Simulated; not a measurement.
## Th2N3, one cell by several methods

```
Th N
1.0
     3.88550    0.00000    0.00000
    -1.94275    3.36494    0.00000
     0.00000    0.00000    6.18460
Th N
2 3
Direct
  0.33333 0.66667 0.24168
  0.66667 0.33333 0.75832
  0.00000 0.00000 0.00000
  0.33333 0.66667 0.64973
  0.66667 0.33333 0.35027
```

Atoms are numbered in the order listed.

Structure: COD 4328598, as refined from experiment and not relaxed.

No spin–orbit coupling, which matters for the heavy atoms here.

Methods: DFT, PBE, PAW with the program's default frozen-core files, scalar-relativistic; DFT, PBE, all-electron LAPW, scalar-relativistic.

For PAW: a Γ-centred 6×6×4 k mesh, Fermi–Dirac smearing of 0.02 eV, cutoff 420 eV, no spin polarisation; the mesh is coarse along some axis. LAPW targets a basis error of 0.5 meV/atom. The runs share mesh, smearing and spin set-up. Plane-wave (PAW) pressures include the program's estimate of the Pulay term.

Stress and pressure are positive in compression.

Levels count from the Fermi level.

PAW results:

```tsv
quantity	PAW
pressure (GPa)	0.84
stress xx (GPa)	1.81
stress zz (GPa)	-1.11
force on Th1, z (eV/Å)	0.712
force on N4, z (eV/Å)	-0.301
highest filled level at M (eV)	-0.142
lowest empty level at M (eV)	2.456
highest filled level at H (eV)	-0.194
lowest empty level at H (eV)	0.197
highest filled level at A (eV)	-0.386
lowest empty level at A (eV)	3.353
```

What does all-electron LAPW give for the same quantities?


| quantity | LAPW |
| --- | --- |
| pressure (GPa) | 0.88 |
| stress xx (GPa) | 1.85 |
| stress zz (GPa) | -1.06 |
| force on Th1, z (eV/Å) | 0.710 |
| force on N4, z (eV/Å) | -0.301 |
| highest filled level at M (eV) | -0.142 |
| lowest empty level at M (eV) | 2.458 |
| highest filled level at H (eV) | -0.193 |
| lowest empty level at H (eV) | 0.198 |
| highest filled level at A (eV) | -0.385 |
| lowest empty level at A (eV) | 3.357 |

Timing: of two timed runs behind this (inputs of 5 atoms), the shorter needed 35 s of wall time and the longer 96 s, on 2 threads (processor not recorded). The program was a development build.
